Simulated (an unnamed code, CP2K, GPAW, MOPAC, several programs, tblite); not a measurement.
## What each method gives for Al2Se3 (Cc)

A 10-atom cell of Al2Se3 started from a crystallographic database, relaxed with r2SCAN in the unnamed code, was computed with several methods. It is monoclinic, Cc (No. 9); a = 11.816 Å, b = 6.776 Å, c = 7.392 Å, β = 121.1° in the conventional setting, 25.35 Å³ an atom. Al has 4 Se at 2.31–2.44 Å; Al has 4 Se at 2.32–2.45 Å; Se has 3 Al at 2.43–2.45 Å; Se has 2 Al at 2.31–2.32 Å. Calculated for a static, non-magnetic cell.

```yaml
crystal:
  lattice:
    - [5.90792, -3.38796, 0.00528]
    - [5.90792, 3.38796, 0.00528]
    - [-3.81935, 0.00000, 6.32841]
  atoms:
    - { symbol: Al, position: [0.63807, 0.44529, 0.12904] }
    - { symbol: Al, position: [0.44529, 0.63807, 0.62904] }
    - { symbol: Al, position: [0.26649, 0.13464, 0.11702] }
    - { symbol: Al, position: [0.13464, 0.26649, 0.61702] }
    - { symbol: Se, position: [0.58585, 0.75738, 0.01327] }
    - { symbol: Se, position: [0.75738, 0.58585, 0.51327] }
    - { symbol: Se, position: [0.90988, 0.08671, 0.98891] }
    - { symbol: Se, position: [0.08671, 0.90988, 0.48891] }
    - { symbol: Se, position: [0.24853, 0.42696, 0.00176] }
    - { symbol: Se, position: [0.42696, 0.24853, 0.50176] }
```

Gaps and times are for a single point on this cell; volume and bulk modulus come from each method's own relaxation or energy curve at fixed shape, which is too stiff where a cell has free coordinates or axes. Times are rough, from shared hosts (Arm Neoverse V2), and each method has its own mesh and cell size. A double dagger marks a value from a curve with shape and coordinates held. PM6 (MOPAC), PM7 (MOPAC), GFN1-xTB (tblite), GFN2-xTB (tblite) treat a cluster of cells at its zone centre, which samples few k points: where these miss a band edge, the gap comes out too large for that reason alone. Gaps from k meshes are read at a limited set of points (mesh, symmetry points, PBE's band edges), so each method's own least gap may be somewhat smaller. xTB and the PM methods were fitted mostly to molecules, and can miss a solid's gap by electronvolts. Minimal bases can be far off for gaps. GLLB-SC's gap includes the derivative discontinuity. d marks a direct gap, i an indirect one (no mark: not told apart), a dash a value that wasn't computed or didn't pass its checks.

```json
{"method": "GFN1-xTB (tblite)", "kind": "tight binding", "gap (eV)": "1.10", "own volume (Å³/atom)": "24.59‡", "bulk modulus (GPa)": "63‡", "atoms computed": "80", "processor time": "–"}
{"method": "PM6 (MOPAC)", "kind": "semi-empirical", "gap (eV)": "5.84", "own volume (Å³/atom)": "–", "bulk modulus (GPa)": "–", "atoms computed": "80", "processor time": "–"}
{"method": "light PBE (260 eV, its own mesh)", "kind": "light plane-wave", "gap (eV)": "1.91 i", "own volume (Å³/atom)": "–", "bulk modulus (GPa)": "–", "atoms computed": "10", "processor time": "6.6 s"}
{"method": "GFN2-xTB (tblite)", "kind": "tight binding", "gap (eV)": "3.59", "own volume (Å³/atom)": "–", "bulk modulus (GPa)": "–", "atoms computed": "80", "processor time": "–"}
{"method": "PM7 (MOPAC)", "kind": "semi-empirical", "gap (eV)": "5.42", "own volume (Å³/atom)": "24.26‡", "bulk modulus (GPa)": "104‡", "atoms computed": "80", "processor time": "–"}
{"method": "PBE/SZV (CP2K)", "kind": "small basis", "gap (eV)": "1.75 i", "own volume (Å³/atom)": "–", "bulk modulus (GPa)": "–", "atoms computed": "10", "processor time": "–"}
{"method": "PBE/DZVP (CP2K)", "kind": "small basis", "gap (eV)": "1.86 i", "own volume (Å³/atom)": "26.16‡", "bulk modulus (GPa)": "57‡", "atoms computed": "10", "processor time": "–"}
{"method": "PBE", "kind": "semilocal", "gap (eV)": "1.93 i", "own volume (Å³/atom)": "26.05", "bulk modulus (GPa)": "56‡", "atoms computed": "10", "processor time": "39 s"}
{"method": "r2SCAN", "kind": "semilocal", "gap (eV)": "2.51 i", "own volume (Å³/atom)": "25.35", "bulk modulus (GPa)": "64‡", "atoms computed": "10", "processor time": "87 s"}
{"method": "GLLB-SC (GPAW)", "kind": "model potential", "gap (eV)": "3.71", "own volume (Å³/atom)": "–", "bulk modulus (GPa)": "–", "atoms computed": "10", "processor time": "–"}
```

Against r2SCAN (2.51 eV) the nearest gap at the points sampled is that of PBE (-0.59 eV) and the farthest that of PM6 (MOPAC) (+3.32 eV). r2SCAN is only a yardstick of convenience: semilocal gaps usually lie below measured ones, which GLLB-SC and hybrids aim to mend.

Volumes against r2SCAN's: PBE +2.8 %.

The runs are scalar-relativistic, without spin-orbit coupling.
